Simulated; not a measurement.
Runs of the program on TlBi2. The structure is hexagonal, space group P6/mmm (No. 191). The conventional cell has a = 5.709 Å, b = 5.709 Å, c = 3.394 Å, α = 90.00°, β = 90.00°, γ = 120.00°. Bi (site symmetry -6m2) has 5 Bi at 3.30 to 3.39 Å and 6 Tl at 3.71 Å as nearest neighbours. Tl (site symmetry 6/mmm) is surrounded by 2 Tl at 3.39 Å and 12 Bi at 3.71 Å. The cell is a database's computed one.

```csv
level,cutoff (eV),gap on the mesh (eV),pressure (GPa),relaxed volume (Å³/atom)
r2SCAN,500,none,0.0,32.00
LDA,420,none,0.0,(a)
revPBE,420,none,0.0,33.48
RPBE,420,none,0.0,33.86
PBEsol,420,none,0.0,(b)
```

Alike in all rows: task relaxation of cell and atoms; potentials or basis built-in PAW; no spin polarisation; cell relaxed; k mesh 6 × 6 × 8; smearing fermi-dirac 0.05 eV.

Question: Estimate the missing entries.

Answer: (a) 29.64; (b) 30.55.

Caveats: the plane-wave basis is chosen anew once the cell has moved, so the energies of steps on either side of that aren't comparable; spin-orbit coupling is left out, which moves the levels of the heavy elements; the PAW data sets come from PBE, with cores solved anew for the run's functional, which leaves a small shift of forces and pressure.

A k mesh can miss the band edges, and the runs leave out spin-orbit coupling on Bi, Tl.

A gap of «none» marks a metal or a gap under the smearing width.

Runs at the PBE level aren't shown here.

Wall time of the runs with 3 atoms in the input: PBEsol cell relaxation, 4.3 s; revPBE cell relaxation, 4.4 s; LDA cell relaxation, 4.4 s; RPBE cell relaxation, 4.7 s; r2SCAN cell relaxation, 9.7 s. They ran on 2 threads of AMD EPYC 9R45 (Zen 5). Each time covers all that its run computed. The hosts were shared, so the times are rough. The program was a development build.
